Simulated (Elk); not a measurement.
# TlCl (Pm-3m) in Elk: further runs

Runs on TlCl. Level: LDA. Tasks: equation of state.

All numbers are computed with Elk 11.2.3 (patched build); they aren't measurements. Logs are shortened: lines on timing, memory, paths and dates and some standing lists are left out, and cuts for length are marked.

## (1) The crystal as given

Symmetry: Pm-3m, No. 221, cubic system. Conventional cell: a = 3.834 Å, b = 3.834 Å, c = 3.834 Å, α = 90.00°, β = 90.00°, γ = 90.00°. Tl (site symmetry m-3m) has 8 Cl at 3.32 Å as nearest neighbours. Cl (site symmetry m-3m) has 8 Tl at 3.32 Å as nearest neighbours.

## (2) Equation of state, LDA, 26.49 Å³/atom (volume scaled by 0.94)

elk.in

```
tasks
  0

xctype
  3

rgkmax
  10.0

gmaxvr
  20.0

lmaxapw
  10

lmaxo
  8

nrmtscf
  1.5

nxlo
  2

lorbcnd
  .true.

nempty
  8

epspot
  1e-06

epsengy
  1e-05

maxscl
  120

stype
  3

swidth
  0.001837466

tforce
  .true.

sppath
  './'

avec
  7.09730703329 0.00000000000 0.00000000000
  0.00000000000 7.09730703329 0.00000000000
  0.00000000000 0.00000000000 7.09730703329

atoms
  2
  'Tl.in'
  1
  0.0000000000 0.0000000000 0.0000000000   0.000 0.000 0.000
  'Cl.in'
  1
  0.5000000000 0.5000000000 0.5000000000   0.000 0.000 0.000

ngridk
  7 7 7
```

Tl.in

```
 'Tl'                                       : spsymb
 'thallium'                                 : spname
  -81.0000                                  : spzn
   372567.9643                              : spmass
  0.222222E-06    2.8000    52.0168    700    : rminsp, rmt, rmaxsp, nrmt
  23                                        : nstsp
   1   0   1   2.00000  T                   : nsp, lsp, ksp, occsp, spcore
   2   0   1   2.00000  T
   2   1   1   2.00000  T
   2   1   2   4.00000  T
   3   0   1   2.00000  T
   3   1   1   2.00000  T
   3   1   2   4.00000  T
   3   2   2   4.00000  T
   3   2   3   6.00000  T
   4   0   1   2.00000  T
   4   1   1   2.00000  T
   4   1   2   4.00000  T
   4   2   2   4.00000  T
   4   2   3   6.00000  T
   4   3   3   6.00000  T
   4   3   4   8.00000  T
   5   0   1   2.00000  T
   5   1   1   2.00000  F
   5   1   2   4.00000  F
   5   2   2   4.00000  F
   5   2   3   6.00000  F
   6   0   1   2.00000  F
   6   1   1   1.00000  F
   1                                        : apword
    0.1500   0  F                           : apwe0, apwdm, apwve
   0                                        : nlx
   5                                        : nlorb
   0   2                                    : lorbl, lorbord
    0.1500   0  F                           : lorbe0, lorbdm, lorbve
    0.1500   1  F
   1   2                                    : lorbl, lorbord
    0.1500   0  F                           : lorbe0, lorbdm, lorbve
    0.1500   1  F
   2   2                                    : lorbl, lorbord
    0.1500   0  F                           : lorbe0, lorbdm, lorbve
    0.1500   1  F
   1   2                                    : lorbl, lorbord
    0.1500   0  F                           : lorbe0, lorbdm, lorbve
   -2.5798   0  T
   2   2                                    : lorbl, lorbord
    0.1500   0  F                           : lorbe0, lorbdm, lorbve
   -0.5217   0  T
```

Cl.in

```
 'Cl'                                       : spsymb
 'chlorine'                                 : spname
  -17.0000                                  : spzn
   64626.86550                              : spmass
  0.485071E-06    2.2000    34.3879    400    : rminsp, rmt, rmaxsp, nrmt
   7                                        : nstsp
   1   0   1   2.00000  T                   : nsp, lsp, ksp, occsp, spcore
   2   0   1   2.00000  T
   2   1   1   2.00000  T
   2   1   2   4.00000  T
   3   0   1   2.00000  F
   3   1   1   2.00000  F
   3   1   2   3.00000  F
   1                                        : apword
    0.1500   0  F                           : apwe0, apwdm, apwve
   0                                        : nlx
  4    : nlorb
   0   2                                    : lorbl, lorbord
    0.1500   0  F                           : lorbe0, lorbdm, lorbve
    0.1500   1  F
   1   2                                    : lorbl, lorbord
    0.1500   0  F                           : lorbe0, lorbdm, lorbve
    0.1500   1  F
   0   2                                    : lorbl, lorbord
    0.1500   0  F                           : lorbe0, lorbdm, lorbve
   -0.7601   0  T
   2   2
    0.3000   0  F
    0.3000   1  F
```

Potentials or basis: APW+lo converged.

On the command line:

```sh
$ OMP_NUM_THREADS=2 elk
```

INFO.OUT:

```text
┌─────────────────────────┐
│ Elk code version 11.2.3 │
└─────────────────────────┘

All units are atomic (Hartree, Bohr, etc.)

┌─────────────────────────────────────────────────┐
│ Ground-state run starting from atomic densities │
└─────────────────────────────────────────────────┘

Lattice vectors :
   7.097307033       0.000000000       0.000000000
   0.000000000       7.097307033       0.000000000
   0.000000000       0.000000000       7.097307033

Reciprocal lattice vectors :
  0.8852914602       0.000000000       0.000000000
   0.000000000      0.8852914602       0.000000000
   0.000000000       0.000000000      0.8852914602

Unit cell volume      :    357.5038971
Brillouin zone volume :   0.6938391874

Muffin-tin inner radius fraction :   0.1000000000E-01

Nuclei treated as point charges

Species : 1 (Tl)
 parameters loaded from : Tl.in
 name : thallium
 nuclear charge    :   -81.00000000
 electronic charge :    81.00000000
 atomic mass :    372567.9643
 muffin-tin radius :    2.800000000
 number of radial points in muffin-tin :   1049
 inner part over the whole radius :   0.9849594087E-02
 number on inner part of muffin-tin    :    760
 approximate nuclear radius :   0.1043008296E-03
 number of mesh points to nuclear radius :    411
 atomic positions (lattice), magnetic fields (Cartesian) :
  1 :   0.00000000  0.00000000  0.00000000    0.00000000  0.00000000  0.00000000

Species : 2 (Cl)
 parameters loaded from : Cl.in
 name : chlorine
 nuclear charge    :   -17.00000000
 electronic charge :    17.00000000
 atomic mass :    64626.86550
 muffin-tin radius :    2.200000000
 number of radial points in muffin-tin :    597
 inner part over the whole radius :   0.9857156709E-02
 number on inner part of muffin-tin    :    422
 approximate nuclear radius :   0.6305718926E-04
 number of mesh points to nuclear radius :    201
 atomic positions (lattice), magnetic fields (Cartesian) :
  1 :   0.50000000  0.50000000  0.50000000    0.00000000  0.00000000  0.00000000

Total number of atoms per unit cell :    2
Total muffin-tin volume :    136.5545607
 ratio of muffin-tin to unit cell volume :   0.3819666353

Spin treatment :
 spin-unpolarised

Number of Bravais lattice symmetries :   48
Number of crystal symmetries         :   48
Crystal has inversion symmetry
Real symmetric eigensolver will be used

k-point grid :      7     7     7
k-point offset :    0.000000000       0.000000000       0.000000000
k-point set is reduced with full crystal symmetry group
Total number of k-points :       20

Muffin-tin radius times maximum |G+k| :    10.00000000
 using average radius
Maximum |G+k| for APW functions       :    4.000000000
Maximum (1/2)|G+k|²                   :    8.000000000
Maximum |G| for potential and density :    20.00000000
Constant for pseudocharge density :   14
 order of it for each species :   21  21
 order of it for pair densities of each species (exact exchange by exxq0 0: 23) :   21  15
Radial integration step length :    1

G-vector grid sizes :     48    48    48
Number of G-vectors :    48489

Maximum angular momentum used for
 APW functions            :   10
 outer part of muffin-tin :    8
 inner part of muffin-tin :    2

Total nuclear charge    :   -98.00000000
Total core charge       :    72.00000000
Total valence charge    :    26.00000000
Total excess charge     :    0.000000000
Total electronic charge :    98.00000000

Effective Wigner radius, rₛ :   0.9549677348

Number of empty states         :     16
Total number of valence states :     30
Total number of core states    :     72

Conduction state local-orbitals added automatically
Third-order local-orbitals added for an l without core states : F
Total number of local-orbitals :    221

Exchange-correlation functional :      3     0     0
 Perdew-Wang/Ceperley-Alder, Phys. Rev. B 45, 13244 (1992)
 gradient requirement :    0
 local density approximation (LDA)

Smearing type :    3
[... 16 lines left out ...]

Energies :
 Fermi                       :    -0.14542126396783E-01
 sum of occupied eigenvalues :     -12791.713685011
 electron kinetic            :      23954.947986695
 core electron kinetic       :      23704.628073746
 Coulomb                     :     -44295.524421670
 Coulomb potential           :     -36214.511878492
 nuclear-nuclear             :     -1524.8050629892
 electron-nuclear            :     -49347.683061893
 Madelung                    :     -26188.268482423
 xc potential                :     -532.14979321371
 exchange                    :     -387.84559177030
 correlation                 :     -9.8459342846387
 electron entropic           :    -0.38852101695423E-11
 total energy                :     -20738.267961030

Density of states at Fermi energy :   0.5445137435E-07
 (states/Hartree/unit cell)

Estimated indirect band gap :   0.1041294717
 from k-point 4 to k-point 4
Estimated direct band gap   :   0.1041294717
 at k-point 4

Charges :
 core                        :    72.00000000
 valence                     :    26.00000000
 interstitial                :    2.855404190
 muffin-tins (core leakage)
  species : 1 (Tl)
   atom 1                    :    79.28995873     (  0.3662399600E-04)
  species : 2 (Cl)
   atom 1                    :    15.85463708     (  0.1393290630E-04)
 total in muffin-tins        :    95.14459581
 total calculated charge     :    97.99999524
 total charge                :    98.00000000
 error                       :   0.4759620992E-05

┌─────────────────┐
│ Loop number : 2 │
└─────────────────┘

Energies :
 Fermi                       :    -0.12978144441397E-01
 sum of occupied eigenvalues :     -12791.671815257
 electron kinetic            :      23954.295938953
 core electron kinetic       :      23704.178898186
 Coulomb                     :     -44295.580937989
 Coulomb potential           :     -36214.436951365
 nuclear-nuclear             :     -1524.8050629892
 electron-nuclear            :     -49347.872563397
 Madelung                    :     -26188.362462307
 xc potential                :     -531.53080284593
 exchange                    :     -387.84615921229
 correlation                 :     -9.8458955114755
 electron entropic           :    -0.38846205715620E-11
 total energy                :     -20738.977053760

Density of states at Fermi energy :   0.5445183773E-07
 (states/Hartree/unit cell)

Estimated indirect band gap :   0.1037483319
 from k-point 4 to k-point 4
Estimated direct band gap   :   0.1037483319
 at k-point 4

Charges :
 core                        :    72.00000000
 valence                     :    26.00000000
 interstitial                :    2.858237816
 muffin-tins (core leakage)
  species : 1 (Tl)
   atom 1                    :    79.29249506     (  0.3659016178E-04)
  species : 2 (Cl)
   atom 1                    :    15.84926713     (  0.1394506709E-04)
 total in muffin-tins        :    95.14176218
 total calculated charge     :    97.99999521
 total charge                :    98.00000000
 error                       :   0.4794878251E-05

RMS change in Kohn-Sham potential (target) :   0.1361947719     (  0.1000000000E-05)
Absolute change in total energy (target)   :   0.7090927299     (  0.1000000000E-04)

[... 12 loops left out; their totals and residuals stand in TOTENERGY.OUT and RMSDVS.OUT ...]

┌──────────────────┐
│ Loop number : 15 │
└──────────────────┘

Energies :
 Fermi                       :     0.13880632567285
 sum of occupied eigenvalues :     -12781.959148973
 electron kinetic            :      23957.583304708
 core electron kinetic       :      23706.141983878
 Coulomb                     :     -44297.712934233
 Coulomb potential           :     -36211.677403526
 nuclear-nuclear             :     -1524.8050629892
 electron-nuclear            :     -49355.146006730
 Madelung                    :     -26191.874232470
 xc potential                :     -527.86505015600
 exchange                    :     -387.85386178308
 correlation                 :     -9.8437634770008
 electron entropic           :    -0.39192587717929E-11
 total energy                :     -20737.827254785

Density of states at Fermi energy :   0.5466462500E-07
 (states/Hartree/unit cell)

Estimated indirect band gap :   0.8396988323E-01
 from k-point 4 to k-point 4
Estimated direct band gap   :   0.8396988323E-01
 at k-point 4

Charges :
 core                        :    72.00000000
 valence                     :    26.00000000
 interstitial                :    2.985453231
 muffin-tins (core leakage)
  species : 1 (Tl)
   atom 1                    :    79.41976564     (  0.3518596129E-04)
  species : 2 (Cl)
   atom 1                    :    15.59478112     (  0.1403136955E-04)
 total in muffin-tins        :    95.01454677
 total calculated charge     :    97.99999276
 total charge                :    98.00000000
 error                       :   0.7238543233E-05

RMS change in Kohn-Sham potential (target) :   0.3134674902E-07 (  0.1000000000E-05)
Absolute change in total energy (target)   :   0.4026878742E-05 (  0.1000000000E-04)

Convergence targets achieved

┌──────────────────┐
│ Loop number : 16 │
└──────────────────┘

Energies :
 Fermi                       :     0.13880630451619
 sum of occupied eigenvalues :     -12781.959149907
 electron kinetic            :      23957.583304882
 core electron kinetic       :      23706.141986637
 Coulomb                     :     -44297.712934282
 Coulomb potential           :     -36211.677404910
 nuclear-nuclear             :     -1524.8050629892
 electron-nuclear            :     -49355.146006712
 Madelung                    :     -26191.874231826
 xc potential                :     -527.86504987795
 exchange                    :     -387.85386180277
 correlation                 :     -9.8437634775014
 electron entropic           :    -0.39192601477041E-11
 total energy                :     -20737.827254680

Density of states at Fermi energy :   0.5466464339E-07
 (states/Hartree/unit cell)

Estimated indirect band gap :   0.8396988988E-01
 from k-point 4 to k-point 4
Estimated direct band gap   :   0.8396988988E-01
 at k-point 4

Charges :
 core                        :    72.00000000
 valence                     :    26.00000000
 interstitial                :    2.985453216
 muffin-tins (core leakage)
  species : 1 (Tl)
   atom 1                    :    79.41976560     (  0.3518596155E-04)
  species : 2 (Cl)
   atom 1                    :    15.59478118     (  0.1403136734E-04)
 total in muffin-tins        :    95.01454678
 total calculated charge     :    97.99999276
 total charge                :    98.00000000
 error                       :   0.7238530813E-05

┌──────────────────────────────┐
│ Self-consistent loop stopped │
└──────────────────────────────┘

Wrote STATE.OUT

Forces :
 species :    1 (Tl)
  atom :    1
   Hellmann-Feynman          :     0.00000000    0.00000000    0.00000000
   IBS                       :    -0.00000000   -0.00000000    0.00000000
   total force               :    -0.00000000    0.00000000    0.00000000
   total magnitude           :     0.00000000
 species :    2 (Cl)
  atom :    1
   Hellmann-Feynman          :     0.00000000    0.00000000    0.00000000
   IBS                       :    -0.00000000   -0.00000000    0.00000000
   total force               :     0.00000000   -0.00000000    0.00000000
   total magnitude           :     0.00000000
```

Wall time 30 s (2 threads of Arm Neoverse V1, shared host); peak memory 0.21 GiB.

Results:

```yaml
Free_energy: -564305.0273 eV
Band_gap_on_the_k_mesh: 2.28 eV, direct
```

Caveat: spin-orbit coupling is left out, which as a rule narrows the gap of such compounds by several tenths of an eV; an odd mesh through Γ misses points on the zone boundary, where band edges often lie.

(Continued in part 2 of 2.)
